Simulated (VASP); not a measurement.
Runs of VASP 6.6.1 on GaP. It takes space group P6_3mc (No. 186, hexagonal). The conventional cell has a = 3.842 Å, b = 3.842 Å, c = 6.333 Å, α = 90.00°, β = 90.00°, γ = 120.00°. Ga (site symmetry 3m) has 4 P at 2.36 to 2.37 Å as nearest neighbours. Around P (site symmetry 3m) lie 4 Ga at 2.36 to 2.37 Å. Measurements of this composition are mostly on another form, of space group No. 216.

```csv
task,potentials or basis,cell,cutoff (eV),smearing,gap on the mesh (eV),pressure (GPa),relaxed volume (Å³/atom),largest force (eV/Å)
single point,"VASP PAW PBE potentials, release 64 (Ga_d, P)",as given,520,gaussian 0.023 eV,1.37,2.5,-,-
relaxation of cell and atoms,"VASP PAW PBE potentials, release 54 (Ga_d, P)",relaxed,600,fermi-dirac 0.05 eV,1.29,0.0,20.86,0.01
relaxation of cell and atoms,"VASP PAW PBE potentials, release 64 (Ga_h, P_h)",relaxed,980,fermi-dirac 0.05 eV,1.29,0.0,(b),-
band structure,"VASP PAW PBE potentials, release 54 (Ga, P)",as given,500,fermi-dirac 0.05 eV,1.42,4.0,-,0.01
relaxation of cell and atoms,"VASP PAW PBE potentials, release 54 (Ga, P)",relaxed,580,fermi-dirac 0.05 eV,1.29,0.0,(a),-
```

Alike in all rows: level PBE; no spin polarisation; k mesh 8 × 8 × 4.

Task: Estimate the missing entries.

Result: (a) 21.17; (b) 20.85.

A k mesh can miss the band edges, and the runs leave out spin-orbit coupling on Ga.

The runs don't all hold the same shells in valence.

Wall time of the runs with 4 atoms in the input: PBE single point, 79 s on one MPI rank of Intel Xeon Platinum 8259CL (Skylake/Cascade Lake); PBE band structure, 1.8 min on one MPI rank of Intel Xeon Platinum 8488C (Sapphire Rapids); PBE cell relaxation (3 runs), 2.2 to 12 min each on one MPI rank of Intel Xeon Platinum 8488C (Sapphire Rapids). The times give a sense of scale, and aren't a controlled comparison. The hosts were shared, so the times are rough.
